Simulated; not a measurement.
# KIO3: the band gap up the ladder of functionals

An exercise on one series of results from a longer session: the logs are not shown, and one member is left open.

The runs shown are made with an electronic-structure code. PAW datasets, plane waves. (Simulation; spin polarisation is off.)

### The cell

The cell was relaxed beforehand with r2SCAN.

Space group R3m (No. 160), trigonal; conventional cell a = 6.239 Å, c = 7.948 Å, 17.86 Å³ an atom. Around K lie 9 O at 2.94–3.17 Å; around I lie 3 O at 1.82 Å; around O lie 1 I at 1.82 Å.

As a file:

```cif
data_structure
_symmetry_space_group_name_H-M 'R3m:H'
_symmetry_Int_Tables_number 160
_cell_length_a 6.2394
_cell_length_b 6.2394
_cell_length_c 7.9480
_cell_angle_alpha 90.000
_cell_angle_beta 90.000
_cell_angle_gamma 120.000
_cell_volume 267.96
loop_
_atom_site_label
_atom_site_type_symbol
_atom_site_symmetry_multiplicity
_atom_site_Wyckoff_symbol
_atom_site_fract_x
_atom_site_fract_y
_atom_site_fract_z
_atom_site_occupancy
K1 K 3 a 0.33333 0.66667 0.16878 1
I1 I 3 a 0.33333 0.66667 0.67296 1
O1 O 9 b 0.70321 0.85160 0.89827 1
```

Set-up of the first run:

input.yaml

```yaml
crystal:
  lattice:
    - [3.1196798069, 1.8011479763, 2.6493290759]
    - [-3.1196798069, 1.8011479763, 2.6493290759]
    - [0.0, -3.6022959525, 2.649329076]
  atoms:
    - { symbol: K, position: [0.5021143061, 0.5021143061, 0.5021143061] }
    - { symbol: I, position: [0.0062975345, 0.0062975345, 0.0062975345] }
    - { symbol: O, position: [0.6014778405, 0.0466707342, 0.0466695847] }
    - { symbol: O, position: [0.0466707342, 0.0466695847, 0.6014778405] }
    - { symbol: O, position: [0.0466695847, 0.6014778405, 0.0466707342] }
kpoints:
  mp_grid: { grid: [6, 6, 6] }
  band_path:
    path:
      - [[0.0, 0.0, 0.0], [0.5, 0.5, 0.5], [0.5252021028572, 0.4747978971428, 0.5]]
      - [[0.5, -0.4747978971428, 0.4747978971428], [0.5, -8.832930118782e-17, 8.956643895268e-18], [0.0, 0.0, 0.0], [0.4873989485714, -0.4873989485714, -1.065860612537e-16]]
      - [[0.5126010514286, -4.19706069138e-17, 0.4873989485714], [0.5, -1.376603500932e-16, 0.5], [0.0, 0.0, 0.0]]
    npoints: 10
hamiltonian:
  xc: pbe
scf:
  occupations: { method: fermi_dirac, width: 0.02 }
  n_extra_bands: 5
output:
  forces: true
  stress: true
  eigenvalues: true
  write_density: true
  write_potential: true
  elf: true
  volumetric_format: npy
```

Launch:

```console
$ dft run input.yaml --threads 4 --pin off --max-ram 5529MiB --backend cpu --events-out ev --progress --plain --runs-dir out
```

Among the steps run: PBE band path; r2SCAN at the same geometry; HSE06 at the same geometry; PBE+SOC at the same geometry; PBE0 at the same geometry; Single point with LDA; DDH-PBE0; LC-ωPBE.

One of the session's tables, all rows but one given; the rest of the session is left out.

| level | gap (eV) |
| --- | --- |
| PBE | 2.60 |
| r2SCAN | 2.93 |
| HSE06 | 3.64 |
| PBE+SOC | ? |
| PBE0 | 4.35 |
| LDA | 2.53 |
| DDH-PBE0 | 4.54 |
| LC-ωPBE | 8.65 |

Estimate the missing values for PBE+SOC.

**Answer.** gap (eV): 2.37. In the column «gap (eV)» it is the lowest.

Meshes: PBE 6×6×6, r2SCAN 6×6×6, HSE06 4×4×4, PBE+SOC 6×6×6, PBE0 4×4×4, LDA 6×6×6, DDH-PBE0 4×4×4, LC-ωPBE 4×4×4.

PBE reaches 71 % of the HSE06 value, and r2SCAN 80 %. PBE0 lies 0.71 eV above HSE06, which differs from it by screening the long-range exchange.

Caveats from the session: Warnings in the runs' records: structure snapped to symmetry, stress exchange threshold loose, stress scf threshold loose.

Cost: 8 timed runs behind this (inputs of 5 atoms) took 3 to 89 s of wall time each (median 29 s), on 4 threads of Arm Neoverse V1. Among them: LDA single point, 3 s; PBE band structure, 5.1 s; r2SCAN single point, 8.5 s; LC-wPBE single point, 35 s; HSE06 single point, 58 s; PBE0 single point, 58 s. The times give a sense of scale, and aren't a controlled comparison. The hosts were shared with other jobs. The program was a development build.
